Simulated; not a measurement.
ScAl3C3 squeezed and stretched

A database entry relaxed whole under r2SCAN (P6_3/mmc):

```
Sc Al C
1.0
     3.34603    0.00000    0.00000
    -1.67302    2.89775    0.00000
     0.00000    0.00000   16.72151
Sc Al C
2 6 6
Cartesian
  0.0000 0.0000 0.0000
  0.0000 0.0000 8.3608
  0.0000 1.9318 2.1659
  1.6730 0.9659 10.5267
  0.0000 1.9318 6.1948
  1.6730 0.9659 14.5556
  0.0000 1.9318 12.5411
  1.6730 0.9659 4.1804
  0.0000 1.9318 4.1804
  1.6730 0.9659 12.5411
  0.0000 1.9318 9.8158
  1.6730 0.9659 1.4551
  0.0000 1.9318 15.2664
  1.6730 0.9659 6.9057
```

The cell was scaled uniformly, its shape held, and the atoms relaxed at each volume with plane-wave PAW DFT (r2SCAN, 500 eV, 12×12×2 Γ-centred mesh, fermi-dirac occupations of width 0.100 eV; no spin, no spin-orbit coupling). One row is withheld.

| volume (Å³/atom) | energy over the lowest (meV/atom) | pressure (GPa) | gap over mesh and path (eV) |
| --- | --- | --- | --- |
| 10.886 | 25.7 | 12.45 | 0.252 |
| 11.118 | 11.0 | 7.89 | 0.265 |
| 11.349 | 2.7 | 3.75 | 0.279 |
| 11.581 | 0.0 | 0.00 | 0.290 |
| 11.812 | ? | ? | ? |
| 12.044 | 9.7 | -6.49 | 0.308 |
| 12.276 | 21.1 | -9.28 | 0.315 |

Problem. Fit the pressures of the other rows to the third-order Birch-Murnaghan form.

Solution. With f = [(V₀/V)^(2/3) − 1]/2 and P = 3B₀f(1 + 2f)^(5/2)[1 + 3(B₀′ − 4)f/2], least squares gives V₀ = 11.58 Å³ an atom, B₀ = 178 GPa and B₀′ = 3.9; the rows miss the fit by less than 0.01 GPa. The slope of the energies differs from these pressures by less than 0.05 GPa.

Problem. How does the gap move with volume?

Solution. A parabola in ln(V/V₀) through the other rows has the slope dE_g/d ln V = +0.5 eV at V₀, so by B₀ the gap moves by -3 meV a GPa at this fixed shape: it narrows under pressure.

Problem. What does the withheld row hold?

Solution. The fit gives -3.40 GPa at 11.812 Å³; the run gave -3.40 GPa and 2.5 meV an atom. Its gap is 0.300 eV, against 0.299 eV from the parabola.

Caveats: the shape of the cell was held, so B₀ is an upper bound where the axes differ in stiffness; 0 K, fixed nuclei; the symmetry was kept, and this need not be the phase that is stable at 0 K; one mesh for all volumes; r2SCAN gaps lie as a rule under measured ones; the slope of the gap can be off by tens of per cent, more where shallow d levels or spin-orbit coupling act on the edges; pressure is positive in compression.

Cost: 8 timed runs behind this (inputs of 14 atoms) needed 33 to 59 s of wall time each (median 36 s), on 4 threads of Intel Xeon Platinum 8259CL (Skylake/Cascade Lake). Launch command: `dft run input.yaml --threads 4 --pin off --max-ram 10240MiB --backend cpu --events-out ev --progress --plain --runs-dir out`. The hosts were shared, and the program was a development build.
